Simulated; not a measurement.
Input of a run:

Contents of input.yaml:

```yaml
crystal:
  lattice:
    - [2.983008, 0.0, 0.0]
    - [0.0, 2.983008, 0.0]
    - [0.0, 0.0, 2.983008]
  atoms:
    - { symbol: Rh, position: [0.0, 0.0, 0.0] }
    - { symbol: Si, position: [0.5, 0.5, 0.5] }
kpoints:
  mp_grid: { grid: [7, 7, 7] }
scf:
  occupations: { method: fermi_dirac, width: 0.05 }
hamiltonian:
  xc: pbe
  pseudopotentials: { kind: all_electron, lapw: { basis_error: 0.001 } }
output:
  forces: true
  stress: true
relax:
  f_tol: 0.01
  max_steps: 60
  cell: {}
```

Potentials or basis: all-electron LAPW, scalar-relativistic.

The run is started by

```console
$ dft run input.yaml --threads 1 --pin off --max-ram 3072MiB --backend cpu --events-out ev --progress --plain --runs-dir out
```

Predict the relaxed cell.

a = 2.976 Å, b = 2.976 Å, c = 2.976 Å, α = 90.00°, β = 90.00°, γ = 90.00°.

Estimate the relaxed volume.

13.18 Å³/atom.

Step by step:
```csv
step,energy change (eV),largest force (eV/Å),volume (Å³)
1,0.0000,0.0000,26.54
2,-0.0009,0.0000,26.31
3,-0.0010,0.0000,26.35
4,-0.0010,0.0000,26.35
```

Caveat: the k mesh is thin for a metal, which can move the energy by tens of meV per atom.

The PBE cell relaxation behind this (2 atoms in its input) took 9.3 s of wall time on one thread of Arm Neoverse V2, with a peak memory of 0.26 GiB. The host was shared with other jobs. The program was a development build.
